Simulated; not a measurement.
**NiB₂Mo₂: constraining the magnetisation**

We look at NiB₂Mo₂: an experimental structure (space group Immm), with 5 atoms per cell. Source: COD entry 1510766; it may be a high-temperature, high-pressure or metastable form.

```
Ni Mo B
1.0
    -1.59000    2.27500    3.53500
     1.59000   -2.27500    3.53500
     1.59000    2.27500   -3.53500
Ni Mo B
1 2 2
Direct
  0.00000 0.00000 0.00000
  0.30000 0.80000 0.50000
  0.70000 0.20000 0.50000
  0.70000 0.50000 0.20000
  0.30000 0.50000 0.80000
```

Site labels below count the atoms in this order, from 1.

The calculation used DFT, PBE, PAW, plane waves, scalar-relativistic.

```json
{
 "Plane-wave cutoff": "420 eV",
 "k-point mesh": "6×7×8 (Γ-centred)",
 "Occupations": "Gaussian smearing, 0.05 eV",
 "Valence electrons": "52"
}
```

Site moments are integrals over atomic spheres and don't add up to the total.

For a metal this mesh leaves errors of several meV/atom. The mesh has less symmetry than the lattice, which lowers the symmetry of the run.

The total moment of the cell is held fixed (separate Fermi levels for the two spins), shared at the start among the Ni, Mo atoms with one sign; no search for lower states follows. F is the free energy per cell, and F(lowest) that of the lowest run, the runs with a free moment included. Each row is one local solution, which need not be the lowest state at that M. The run at M = 0 starts without moments and gives the spin-unpolarised solution; a state with cancelling moments wasn't tried, and may lie lower. The program warns that the SCF threshold is loose for stress, so pressures can be off by 0.1 GPa or more.

The run at M = 4.00 μB took 33 s on 2 threads of Arm Neoverse V2 (shared host), peak memory 0.73 GiB.

```
fixed M (μB/cell)  F − F(lowest) (meV/cell)  moments of Ni1 Mo2 Mo3 (μB)  pressure (GPa)
             0.00                         0               0.00 0.00 0.00             3.9
             2.00                       730               0.58 0.47 0.47             7.8
             4.00                      2633               1.01 0.95 0.95            17.9
             6.00                      5377               1.23 1.47 1.47            32.5
             8.00                      9166               1.34 1.93 1.93            51.1
```

The lowest fixed-moment run is the one at M = 0.00 μB (0 meV). With the constraint released: “parallel moments scaled by 0.1, free total moment [Ni1 0.20, Mo2 0.20, Mo3 0.20 μB]” ends at 0.00 μB, 0 meV; “parallel moments, free total moment [Ni1 2.00, Mo2 2.00, Mo3 2.00 μB]” ends at 0.00 μB, 0 meV. The k-mesh has less symmetry than the lattice, and differences of a few meV aren't converged.
